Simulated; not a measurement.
## Defects on O sites of ZnO

Host: ZnO (wurtzite type, P6_3mc), a cell from the COD. Each run holds one defect in a supercell and relaxes the ions at the host's lattice; DFT with the program (plane waves and PAW, scalar-relativistic, PBE). Charged cells have a uniform background.

| defect | cell charge | atoms in the cell | neighbours in the host (Å) | after relaxing (Å) | change (%) | gap on the mesh (eV) |
| --- | --- | --- | --- | --- | --- | --- |
| vacancy | 0 | 47 | 4 Zn at 1.98 | 1.68–1.81 | -11.4 | 1.5 |
| F for O | 0 | 48 | 4 Zn at 1.98 | 2.14–2.19 | +9.1 | none |
| Se for O | 0 | 32 | 4 Zn at 1.98 | ? | ? | ? |
| Br for O | 0 | 32 | 4 Zn at 1.98 | 2.38–2.49 | +21.9 | none |
| Br for O | +1 | 48 | 4 Zn at 1.98 | 2.39–2.48 | +22.7 | 0.8 |

Task: Estimate the withheld values for Se for O.

Result: after relaxing (Å): 2.27–2.32; change (%): +15.5; gap on the mesh (eV): 0.3. The neighbours move outwards for F for O, Se for O, Br for O (0) and Br for O (+1). They move inwards for vacancy. The widest shell is that of Br for O (+1) (+22.7 %), the tightest that of vacancy (-11.4 %).

The perfect cells hold 32 to 48 atoms, so the defects feel their images, and rows with different cells compare less closely. No gap above 0.1 eV remains in the cells of F for O and Br for O (0), so the state there may be spread over the cell or only partly filled; the count of electrons, a small gap of the host in PBE or the small cell can cause that. The calculated pressure of the neutral cells reaches 12 GPa. The atoms started on their sites, so minima off the site may be missed. Runs in which the defect rebuilt its surroundings (a neighbour moved by more than 0.75 Å, or the shell split) are left out, so the table shows the tamer cases.

Cost: 5 timed runs behind this (inputs of 32 to 48 atoms) needed 3.3 to 11 min of wall time each (median 5.1 min), on 1 to 4 threads of various Arm Neoverse and Intel Xeon processors. Launch command of the longest: `dft run input.yaml --threads 4 --pin off --max-ram 10240MiB --backend cpu --events-out ev --progress --plain --runs-dir out`. The machines were shared, so the times are rough. The program was a development build.
